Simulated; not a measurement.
# InSb: a fit and a missing row

InSb, F-43m, a = 6.555 Å. The program: r2SCAN, PAW, 500 eV, Γ-centred 12×12×12 mesh on 2 atoms, Gaussian smearing 0.10 eV; no spin polarisation. Symmetry fixes shape and atoms, so the cell is only scaled; pressure is positive in compression.

| V (Å³/atom) | P (GPa) |
| --- | --- |
| 33.097 | 3.15 |
| 34.153 | 1.44 |
| 35.209 | 0.02 |
| 36.266 | -1.18 |
| 37.322 | ? |

Q: Take V0 = 35.209 Å³/atom, count pressures from its P0 = 0.02 GPa, fit the third-order Birch–Murnaghan form to the other rows, and predict the missing pressure.

A: With the Eulerian strain f = ½[(V0/V)^(2/3) − 1] and y = (P − P0)/[3f(1 + 2f)^(5/2)], the form is the line y = B0 + 1.5 B0 (B0′ − 4) f. Rows (f, y): 0.02105, 44.7; 0.01025, 43.9; -0.00976, 43.1. Means f = 0.007180, y = 43.900; Σ(Δf)² = 0.0004888, ΣΔfΔy = 0.02465; the slope is their ratio. y = 43.54 + 50.43 f GPa, so B0 = 43.5 GPa and B0′ = 4 + 2 × (50.43)/(3 × 43.54) = 4.77. At V = 37.322, f = -0.01905, y = 42.58 and P = -2.19 GPa. The run gave -2.19 GPa, the same to the digits shown. The form still works here, 33 % of the fitted range beyond its end.

Wall time of the runs with 2 atoms in the input, where recorded: r2SCAN single point (4 runs), 19 to 20 s each on one thread of Arm Neoverse V1; r2SCAN cell relaxation, 21 s on one thread of Intel Xeon 6975P-C (Granite Rapids). Each time covers all that its run computed. The hosts were shared, so the times are rough. The program was a development build.
